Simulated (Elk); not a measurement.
**Zr: equation of state with PBE**

Crystal: Zr.

```xyz
2
Lattice="3.2320 0.0000 0.0000 -1.6160 2.7990 0.0000 0.0000 0.0000 5.1470" Properties=species:S:1:pos:R:3 pbc="T T T"
Zr    1.6160    0.9330    3.8603
Zr    0.0000    1.8660    1.2868
```

```yaml
Program: Elk 11.2.3 (patched build)
Task: equation of state
Functional: PBE
Potentials_or_basis: APW+lo converged
rgkmax: 10
k_mesh: 9 × 9 × 5
Occupations: fermi-dirac, width 0.05 eV
Spin: no spin polarisation
Muffin-tin_radii: Zr 2.6 bohr
gmaxvr: 20
lmaxapw: 10
lmaxo: 8
nrmtscf: 1.5
nxlo: 2
lorbcnd: yes
nempty: 8
epspot: 1e-06
epsengy: 1e-05
maxscl: 120
tforce: yes
```

| Quantity | Value |
| --- | --- |
| Equilibrium volume | 23.40 Å³/atom |
| Bulk modulus at fixed shape and positions | 94 GPa |
| Pressure derivative of the bulk modulus | 3.3 |

Energy against volume, from the lowest point:
```csv
volume (Å³/atom),energy (meV/atom)
21.884,31.80
22.350,14.75
22.815,4.34
23.281,0.00
23.746,1.26
24.212,7.64
24.678,18.75
```

All runs of the series together: 2.1 min on 4 threads of Arm Neoverse V2, on a shared host.

Caveat: the cell was scaled at fixed shape and fractional positions, which overstates the stiffness of a crystal with free parameters, most of all of layers and chains.
